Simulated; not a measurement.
Space group Pm (No. 6). a = 5.683 Å, b = 5.632 Å, c = 5.808 Å, α = 90.00°, β = 91.28°, γ = 90.00°
| atom | site | symmetry | x | y | z |
| --- | --- | --- | --- | --- | --- |
| H | 1b | m | 0.9259 | 0.5000 | 0.2350 |
| H | 2c | 1 | 0.8063 | 0.6597 | 0.9926 |
| H | 2c | 1 | 0.2335 | 0.6497 | 0.9891 |
| H | 1b | m | 0.1275 | 0.5000 | 0.7634 |
| Pb | 1a | m | 0.4790 | 0.0000 | 0.5066 |
| C | 1b | m | 0.9013 | 0.5000 | 0.0478 |
| N | 1b | m | 0.1370 | 0.5000 | 0.9414 |
| Cl | 1a | m | 0.4329 | 0.0000 | 0.0135 |
| Cl | 1b | m | 0.4232 | 0.5000 | 0.4650 |
| Cl | 1a | m | 0.9720 | 0.0000 | 0.5685 |

Equation of state of this H6PbCNCl3 structure (not necessarily the ground state), with shape and atoms relaxed at each volume where symmetry leaves them free. Theory: DFT PBE+D3(BJ), scalar-relativistic, plane waves, PAW.

Cutoff 420 eV; k points 4×4×4 on the computed 12-atom cell (Γ-centred); Gaussian smearing, width 0.02 eV; no spin polarisation.

```json
{"V (Å³/atom)": "13.628", "E − E(largest V) (meV/atom)": "10.94", "P (GPa)": "3.69", "gap on mesh (eV)": "2.77"}
{"V (Å³/atom)": "14.092", "E − E(largest V) (meV/atom)": "1.93", "P (GPa)": "2.55", "gap on mesh (eV)": "2.64"}
{"V (Å³/atom)": "14.557", "E − E(largest V) (meV/atom)": "-3.99", "P (GPa)": "1.55", "gap on mesh (eV)": "2.58"}
{"V (Å³/atom)": "15.022", "E − E(largest V) (meV/atom)": "-7.20", "P (GPa)": "0.68", "gap on mesh (eV)": "2.55"}
{"V (Å³/atom)": "15.486", "E − E(largest V) (meV/atom)": "-8.10", "P (GPa)": "-0.04", "gap on mesh (eV)": "2.54"}
{"V (Å³/atom)": "15.951", "E − E(largest V) (meV/atom)": "-7.09", "P (GPa)": "-0.64", "gap on mesh (eV)": "2.54"}
{"V (Å³/atom)": "16.415", "E − E(largest V) (meV/atom)": "-4.58", "P (GPa)": "-1.08", "gap on mesh (eV)": "2.55"}
{"V (Å³/atom)": "17.035", "E − E(largest V) (meV/atom)": "0.00", "P (GPa)": "-1.23", "gap on mesh (eV)": "2.63"}
```

**Question.** Fit a third-order Birch–Murnaghan equation to E(V).

**Answer.** V0 = 15.47 Å³/atom, B0 = 21 GPa, B0' = 6.2.

Spin-orbit coupling is left out, which matters for the bands of heavy elements.

Cost: 8 runs of about 18 core-minutes in all, on Arm Neoverse V2 (shared hosts).